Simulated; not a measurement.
Geometry optimisation: input, command and trajectory.

```yaml
crystal:
  lattice:
    - [2.7958386068, 0.0, 0.0]
    - [-1.3979193034, 2.4212672584, 0.0]
    - [0.0, 0.0, 4.1688487785]
  atoms:
    - { symbol: Mn, position: [0.0, 0.0, 0.0], spin: 2.18 }
    - { symbol: Ga, position: [0.3333333333, 0.6666666667, 0.5] }
basis:
  ecutwfc: 420
kpoints:
  mp_grid: { grid: [18, 18, 10] }
hamiltonian:
  xc: pbe
scf:
  occupations: { method: gaussian, width: 0.1 }
output:
  forces: true
  stress: true
  eigenvalues: true
  populations: true
magnetization:
  spin_polarized: true
relax:
  adjacent_minimum: "off"
  f_tol: 0.01
  max_steps: 30
  cell: { stress_tol: 0.1, fix: [volume] }
```

```bash
dft run input.yaml --threads 1 --pin off --max-ram 2560MiB --backend cpu --events-out ev --progress --plain --runs-dir out
```

Method: DFT PBE, scalar-relativistic, plane waves, PAW.

The volume is held at 1.06 times that of the relaxed cell.

Of 4 frames 3 are shown, positions in Å and forces in eV/Å; the SCF threshold varies from step to step. Steps run on the plane waves of an earlier cell, with a Pulay correction in the pressure. The basis is chosen afresh for the last frame, the zero of the energies, and at times for earlier ones too; energy and pressure step there, also at an unchanged geometry.

```xyz
2
Lattice="2.7958 0.0000 0.0000 -1.3979 2.4213 0.0000 0.0000 0.0000 4.1688" Properties=species:S:1:pos:R:3:forces:R:3 pbc="T T T" step=1 free_energy_over_end_meV_per_atom=0.32 pressure_GPa=-3.37
Mn    0.0000    0.0000    0.0000    0.0000    0.0000    0.0000
Ga    0.0000    1.6142    2.0844    0.0000    0.0000    0.0000
2
Lattice="2.8011 0.0000 0.0000 -1.4005 2.4258 0.0000 0.0000 0.0000 4.1533" Properties=species:S:1:pos:R:3:forces:R:3 pbc="T T T" step=2 free_energy_over_end_meV_per_atom=0.04 pressure_GPa=-3.22
Mn    0.0000    0.0000    0.0000    0.0000    0.0000    0.0000
Ga    0.0000    1.6172    2.0766    0.0000    0.0000    0.0000
2
Lattice="2.8039 0.0000 0.0000 -1.4020 2.4283 0.0000 0.0000 0.0000 4.1448" Properties=species:S:1:pos:R:3:forces:R:3 pbc="T T T" step=4 free_energy_over_end_meV_per_atom=0.00 pressure_GPa=-3.13
Mn    0.0000    0.0000    0.0000    0.0000    0.0000    0.0000
Ga    0.0000    1.6189    2.0724    0.0000    0.0000    0.0000
```

The run took 120 s on 1 thread of Intel(R) Xeon(R) Platinum 8259CL CPU @ 2.50GHz (Skylake/Cascade Lake) (shared host), peak memory 0.62 GiB.

Only parallel moments were tried here.